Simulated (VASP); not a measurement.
Crystal: SrB6.

```
CELL_PARAMETERS angstrom
4.19000 0.00000 0.00000
0.00000 4.19000 0.00000
0.00000 0.00000 4.19000
ATOMIC_POSITIONS crystal
Sr 0.00000 0.00000 0.00000
B 0.50000 0.79300 0.50000
B 0.50000 0.20700 0.50000
B 0.79300 0.50000 0.50000
B 0.20700 0.50000 0.50000
B 0.50000 0.50000 0.79300
B 0.50000 0.50000 0.20700
```

Base run:

```yaml
Program: VASP 6.6.1
Functional: TB-mBJ
Potentials_or_basis: VASP PAW PBE potentials, release 64 (Sr_sv, B)
Cutoff: 520 eV
k_mesh: 6 × 6 × 6
Occupations: gaussian, width 0.02 eV
Spin: no spin polarisation
```

Its results: band gap on the k mesh 0.44 eV, direct.

Q: The run is repeated on the same cell with these changes: functional from TB-mBJ to r2SCAN. What comes out?

A: Band gap on the k mesh 0.25 eV, direct.

Run times: of two timed runs behind this (inputs of 7 atoms), the shorter took 96 s of wall time and the longer 2.1 min, on 2 MPI ranks of Intel Xeon Platinum 8259CL (Skylake/Cascade Lake). The hosts were shared, so the times are rough.
